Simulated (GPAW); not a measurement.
Te2Mo:

```xyz
6
Lattice="3.5182 0.0000 0.0000 -1.7591 3.0469 0.0000 0.0000 0.0000 13.9736" Properties=species:S:1:pos:R:3 pbc="T T T"
Te    1.7591    1.0156    5.2960
Te    0.0000    2.0312   12.2828
Te    0.0000    2.0312    8.6776
Te    1.7591    1.0156    1.6908
Mo    1.7591    1.0156   10.4802
Mo    0.0000    2.0312    3.4934
```

```yaml
Program: GPAW 26.7.0
Task: relaxation of cell and atoms
Functional: BLYP
Dispersion: D3(BJ)
Potentials_or_basis: PAW data sets generated in the run's folder for this functional
Cutoff: 600 eV
Basis: pw
k_mesh: 5 × 5 × 2
Occupations: fermi-dirac, width 0.05 eV
Spin: no spin polarisation
```

At the start: pressure 0.2 GPa; volume 24.96 Å³/atom.

Question: How do energy, volume and symmetry change on relaxing?

Answer: Over 23 steps the energy falls by 10.4 meV/atom and the volume is 24.15 Å³/atom (-3.2 %); space group P6_3/mmc (No. 194, to 0.05 Å).

Step by step:
```tsv
step	energy change (eV)	largest force (eV/Å)	pressure (GPa)	volume (Å³)
1	0.0000	0.3215	0.22	149.79
2	-0.0041	0.2745	0.02	149.81
3	-0.0103	0.1909	-0.32	149.84
4	-0.0161	0.0905	-0.71	149.82
5	-0.0207	0.0006	-1.05	149.67
6	-0.0255	0.0590	-1.22	149.37
7	-0.0319	0.0751	-1.19	148.88
8	-0.0398	0.0497	-0.95	148.25
9	-0.0481	0.0156	-0.51	147.41
10	-0.0542	0.0978	0.05	146.42
11	-0.0580	0.1335	0.43	145.46
12	-0.0612	0.0824	0.45	144.70
13	-0.0608	0.0506	0.11	144.18
14	-0.0609	0.0467	0.12	144.19
15	-0.0610	0.0394	0.14	144.20
16	-0.0612	0.0294	0.17	144.23
17	-0.0613	0.0184	0.19	144.27
18	-0.0615	0.0080	0.20	144.33
19	-0.0617	0.0003	0.20	144.40
20	-0.0618	0.0048	0.18	144.50
21	-0.0620	0.0053	0.14	144.62
22	-0.0622	0.0012	0.07	144.76
23	-0.0624	0.0062	-0.01	144.93
```

Final structure:
```xyz
6
Lattice="3.5282 0.0000 0.0000 -1.7641 3.0555 0.0000 0.0000 0.0000 13.4434" Properties=species:S:1:pos:R:3 pbc="T T T"
Te    1.7641    1.0185    5.1679
Te    0.0000    2.0370   11.8897
Te    0.0000    2.0370    8.2755
Te    1.7641    1.0185    1.5538
Mo    1.7641    1.0185   10.0826
Mo    0.0000    2.0370    3.3609
```

Caveat: the k mesh is coarse; the real-space grid changes only in steps as the cell moves.

The BLYP+D3(BJ) cell relaxation behind this (6 atoms in its input) took 13 min of wall time on one thread of Arm Neoverse V1. The host was shared, so the time is rough.
